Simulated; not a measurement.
**Which element?**

Cell vectors (Å):

```
3.2317 0.0000 0.0000
0.0000 3.2317 0.0000
0.0000 0.0000 3.2317
```

```json
{"atom": "Zr", "a": "0.5000", "b": "0.5000", "c": "0.5000"}
{"atom": "X", "a": "0.0000", "b": "0.0000", "c": "0.0000"}
```

These are results of PBEsol, all-electron LAPW, scalar-relativistic, not measurements. k mesh 12×12×12, fine mesh 16×16×16, Fermi-Dirac smearing of 0.080 eV, lines of 0.2 eV, Drude damping 0.1 eV.

Independent-particle optical response of a crystal from Kohn-Sham bands on the fine mesh with a Drude term, no local fields or excitons; Cartesian axes as in the cell vectors.

* Fine mesh: 16, 16, 16
* Line width: 0.2 eV
* Drude damping: 0.1 eV
* Further gaussian width: 0.3 eV

```csv
photon energy (eV),dielectric imag xx
0.8,40.17
1.6,28.81
2.4,23.32
3.2,24.95
4,20.99
4.8,14.45
5.6,12.89
6.4,7.55
7.2,3.69
8,2.03
8.8,1.76
9.6,1.89
10.4,1.49
11.2,1.38
12,1.75
12.8,1.76
13.6,1.65
14.4,1.95
15.2,2.35
16,2.21
16.8,2.29
17.6,1.65
18.4,0.92
19.2,0.79
20,0.77
20.8,0.84
21.6,1.01
22.4,0.61
23.2,0.47
24,0.44
24.8,0.5
```

**Question.** All X atoms are one element. Which one was computed?

**Answer.** Ru; the crystal is ZrRu (Pm-3m, a database entry that needn't be its stable phase).

Known limits: these sums move with the mesh, by several per cent and more for small sheets; Fermi surface not resolved by the mesh; spectra summed at the mesh points alone.

The PBEsol band structure behind this (2 atoms in its input) needed 76 s (wall time) on one thread of Intel Xeon 6975P-C (Granite Rapids), with a peak memory of 0.52 GiB. The command was `dft run input.yaml --threads 1 --pin off --max-ram 3072MiB --backend cpu --events-out ev --progress --plain --runs-dir out`. The host was shared, so the time is rough. The program was a development build.
